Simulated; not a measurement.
**MnPt: a faulty run and its cure**

Intended: MnPt, PBE, plane waves and PAW. The input:

```yaml
crystal:
  lattice:
    - [2.83, 0.0, 0.0]
    - [0.0, 2.83, 0.0]
    - [0.0, 0.0, 3.66]
  atoms:
    - { symbol: Mn, position: [0.0, 0.0, 0.0], spin: 4.13 }
    - { symbol: Pt, position: [0.5, 0.5, 0.5], spin: 0.42 }
basis:
  ecutwfc: 420
kpoints:
  mp_grid: { grid: [14, 14, 12] }
hamiltonian:
  xc: hse
scf:
  occupations: { method: gaussian, width: 0.1 }
output:
  forces: true
  stress: true
  eigenvalues: true
  populations: true
magnetization:
  spin_polarized: true
```

Command:

```bash
dft run input.yaml --threads 1 --pin off --max-ram 2560MiB --backend cpu --events-out ev --progress --plain --runs-dir out
```

From the log:

```text
Error: YAML parse error: error: line 14 column 7: hamiltonian.xc: unknown variant `hse`, expected one of `lda`, `lda-pw`, `pw92`, `pbe`, `pbesol`, `rpbe`, `revpbe`, `blyp`, `pbe0`, `revpbe0`, `b3lyp`, `b3lyp5`, `hse06`, `wpbeh`, `hiss`, `lc_wpbe`, `cam_b3lyp`, `hf`, `r2scan`, `r2scanh`, `r2scan0`, `r2scan50`
  --> <input>:14:7
   |
12 |   mp_grid: { grid: [14, 14, 12] }
13 | hamiltonian:
14 |   xc: hse
   |       ^ hamiltonian.xc: unknown variant `hse`, expected one of `lda`, `lda-pw`, `pw92`, `pbe`, `pbesol`, `rpbe`, `revpbe`, `blyp`, `pbe0`, `revpbe0`, `b3lyp`, `b3lyp5`, `hse06`, `wpbeh`, `hiss`, `lc_wpbe`, `cam_b3lyp`, `hf`, `r2scan`, `r2scanh`, `r2scan0`, `r2scan50`
15 | scf:
16 |   occupations: { method: gaussian, width: 0.1 }
   |
```

**Question.** Why did this happen?

**Answer.** The fault is a functional's name that the program doesn't know. The name isn't in the program's list. The cure is a listed name.

Mended input, as a difference (which also takes the starting moments of the reference run):

```diff
 crystal:
   atoms:
-    - { symbol: Mn, position: [0.0, 0.0, 0.0], spin: 4.13 }
+    - { symbol: Mn, position: [0.0, 0.0, 0.0], spin: 4.05 }
 hamiltonian:
-  xc: hse
+  xc: pbe
```

With the mended input the run converges and gives a pressure of 4.70 GPa, no gap.

The mended run took 31 s on 1 thread of Arm Neoverse V1, with other jobs on the host, peak memory 0.52 GiB.